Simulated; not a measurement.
# A point defect in GaN

Computed with an electronic-structure code, DFT PBE, scalar-relativistic, plane waves, PAW. Run with 420 eV cutoff, 3×3×3 k-mesh, Gaussian smearing of 0.01 eV, collinear spin in charge 0 alone.

Host crystal, relaxed:

```xyz
4
Lattice="3.2184 0.0000 0.0000 -1.6092 2.7872 0.0000 0.0000 0.0000 5.2432" Properties=species:S:1:pos:R:3 pbc="T T T"
Ga    1.6092    0.9291    2.6170
Ga    0.0000    1.8581    5.2386
N     1.6092    0.9291    4.5923
N     0.0000    1.8581    1.9707
```

Supercell of 36 atoms, rows in host cell vectors: -1 -2 -1; -1 1 -1; 2 1 -1. Atoms relax at the host's cell from a start displaced at random by 0.06 Å near the defect, so other minima may exist. The cell is small, so energies carry finite-size errors of tenths of an eV. The host's Kohn–Sham gap is 1.71 eV. Atoms are taken from and returned to the elements' standard states. Charged cells are corrected for image charges with the computed static dielectric tensor (mean 10.9) and aligned with the host's potential at far atoms (alignment terms reach 0.05 eV). No band-filling term is added, and the Fermi level counts from the host's valence band top.

The defect is a foreign atom on a Ga site at (0.667, 0.333, 0.499) of the host cell.

| charge | E_f at the valence band top (eV) | over the neutral state (eV) | moment (μB) | largest move (Å) | atoms near the site |
| --- | --- | --- | --- | --- | --- |
| 0 | 2.34 | 0.00 | 0.33 | 0.06 | 1 N at 2.02 Å, 3 N at 2.03 Å |
| -1 | 2.60 | 0.25 | 0.00 | 0.08 | 3 N at 2.03 Å, 1 N at 2.04 Å |

Among the charges computed the stable one is 0 at the valence band top, changing to -1 at 0.25 eV. In charge 0 the cell has partly filled bands: a level of the defect may be part filled, the carrier may sit in the host's bands, or levels may cross between the k points, so transitions that involve it are doubtful. Fractional moments come from partly filled bands of the small cell.

Task: Which element is it? Judge by the nearest distance in charge 0 and covalent radii.
A. Na
B. Ta
C. Zn
D. H
E. Nb

Result: C. The nearest neighbour is N at 2.02 Å, and the summed covalent radii with N are 1.02 Å for H, 2.37 Å for Na, 2.35 Å for Nb, 2.41 Å for Ta, 1.93 Å for Zn, so Zn fits best. Bonds can miss such sums by a tenth of an ångström or more.

Cost: 3 runs of about 66 core-minutes in all, on AMD EPYC (Zen 3) (shared hosts).